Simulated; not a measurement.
IrPt: equation of state with LDA

The system is IrPt.

```
Pt Ir
1.0
     1.39242    0.80392    4.49970
    -1.39242    0.80392    4.49970
     0.00000   -1.60783    4.49970
Pt Ir
1 1
Cartesian
  0.0000 0.0000 6.7495
  0.0000 0.0000 0.0000
```

The cell comes from a database or a generator and needn't be the stable form of this composition.

```
Program             : unnamed code
Task                : equation of state
Functional          : LDA
Potentials or basis : all-electron LAPW, scalar-relativistic
Basis error allowed : 0.001 eV/atom
k mesh              : 11 × 11 × 11
Occupations         : fermi-dirac, width 0.05 eV
Spin                : no spin polarisation
```

* Equilibrium volume: 14.30 Å³/atom
* Bulk modulus at fixed shape and positions: 354 GPa
* Pressure derivative of the bulk modulus: 5.2

Energy against volume, from the lowest point:
```csv
volume (Å³/atom),energy (meV/atom)
14.204,0.00
14.506,2.69
14.809,18.27
15.111,45.16
15.413,81.95
15.715,127.40
16.017,180.40
```

All runs of the series together: 4.1 min on 1 thread of AMD EPYC 9R45 96-Core Processor (Zen 5), on a shared host.

Caveat: the cell was scaled at fixed shape and fractional positions, which overstates the stiffness of a crystal with free parameters, most of all of layers and chains. The run has no spin-orbit coupling, so splittings on Ir, Pt are missing.
